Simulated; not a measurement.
## Cs₂AgAuCl₆: reading a single point

```
CELL_PARAMETERS angstrom
0.00000 5.26314 5.26314
5.26314 0.00000 5.26314
5.26314 5.26314 0.00000
ATOMIC_POSITIONS crystal
Cs 0.25000 0.25000 0.25000
Cs 0.75000 0.75000 0.75000
Ag 0.50000 0.50000 0.50000
Au 0.00000 0.00000 0.00000
Cl 0.76000 0.24000 0.24000
Cl 0.24000 0.76000 0.24000
Cl 0.24000 0.76000 0.76000
Cl 0.76000 0.24000 0.76000
Cl 0.24000 0.24000 0.76000
Cl 0.76000 0.76000 0.24000
```

Level: PBE, no spin polarisation; 420 eV; 6×6×6 Γ-centred mesh; fermi-dirac occupations (width 0.1472 eV); the program, fixed geometry. The cell carries a charge of -2 e on a uniform background.

(1) Where is the largest force?

(2) Give the Bader charges.

(3) Metal or insulator?

(4) Describe some of the short contacts.

Origin: a database entry at a rescaled volume. Caveats: charged cell with a uniform background; the gap is not wide against the smearing.

## Answers

(1) The largest is on Cl6 (and as large on other atoms): 1.23 eV/Å, components (0.00, 1.23, 0.00). It makes 180° with the line to a nearest neighbour, Au4 at 2.53 Å, pointing away from it.

(2) Bader charges in e: Cs +0.82, Ag +0.41, Au +0.35, Cl -0.73. In the mean Cs gives up most and Cl takes most.

(3) Counting bands on this mesh leaves a gap of 0.22 eV, but it is narrow, so a finer mesh and a narrower smearing would have to settle it.

(4) Au–Cl at 2.53 Å: least valence density 0.45 e/Å³ and ELF 0.21 there. Ag–Cl at 2.74 Å: least valence density 0.25 e/Å³ and ELF 0.15 there. Cs–Cl at 3.72 Å: least valence density 0.05 e/Å³ and ELF 0.03 there. These are pseudo-fields; inside the PAW spheres they differ from the all-electron ones.

Run time: the run behind this (10 atoms in its input) took 68 s (wall time) on one thread (processor not recorded). The program was a development build.
